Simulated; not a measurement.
**Ba2CaTeO6 under changes of volume**

One of the cells (15.400 Å³/atom); the others are scaled copies at fixed shape and fractional positions:

```
Ba Te Ca O
1.0
     0.00000    4.25432    4.25432
     4.25432    0.00000    4.25432
     4.25432    4.25432    0.00000
Ba Te Ca O
2 1 1 6
Direct
  0.25000 0.25000 0.25000
  0.75000 0.75000 0.75000
  0.50000 0.50000 0.50000
  0.00000 0.00000 0.00000
  0.27007 0.72993 0.27007
  0.27007 0.72993 0.72993
  0.27007 0.27007 0.72993
  0.72993 0.72993 0.27007
  0.72993 0.27007 0.27007
  0.72993 0.27007 0.72993
```

The cell is a database's computed one.

| Quantity | Value |
| --- | --- |
| Program | unnamed code |
| Functional | PBE |
| Potentials or basis | built-in PAW |
| Cutoff | 420 eV (not typed: the program's choice for these potentials) |
| k mesh | 6 × 6 × 6 |
| Occupations | fermi-dirac, width 0.05 eV |
| Spin | no spin polarisation |

```tsv
volume (Å³/atom)	energy over the lowest point (meV/atom)	pressure (GPa)	gap on the mesh (eV)	largest force (eV/Å)
14.476	18.47	7.5	3.77	0.611
14.784	?	?	?	?
15.092	1.02	1.8	3.28	0.217
15.400	0.00	-0.7	3.05	0.046
15.708	3.43	-2.8	2.84	0.110
16.016	10.75	-4.8	2.64	0.253
16.324	21.53	-6.5	2.45	0.382
```

Task: What does the run at 14.784 Å³/atom give?

Result: Energy over the lowest point 6.97 meV/atom; pressure 4.5 GPa; gap on the mesh 3.52 eV; largest force 0.405 eV/Å.

Worked out: A Birch-Murnaghan fit of order 3 (a polynomial in V^(-2/3)) to the other rows has its minimum at 15.31 Å³/atom with B0 = V·E''(V) = 118 GPa and B' = 4.9 at fixed shape and positions, which overstates the stiffness. It gives 6.95 meV/atom at 14.784 Å³/atom, against the run's 6.97, and -dE/dV = 4.5 GPa, against 4.5. A parabola through the other rows of the gap, of slope -11.8 eV per unit of ln V (its deformation potential) there, gives 3.52 eV, against the run's 3.52.

Energies are extrapolated to zero smearing.

Caveats: spin-orbit coupling is left out, which moves the levels of the heavy elements.

A mesh can miss the band edges.

Time and hardware: 7 timed runs behind this (PBE single point; inputs of 10 atoms) took 2.8 to 3.8 s of wall time each (median 3 s), on 4 threads of Arm Neoverse V1. Launch command: `dft run input.yaml --threads 4 --pin off --max-ram 11264MiB --backend cpu --events-out ev --progress --plain --runs-dir out`. The hosts were shared, and the program was a development build.
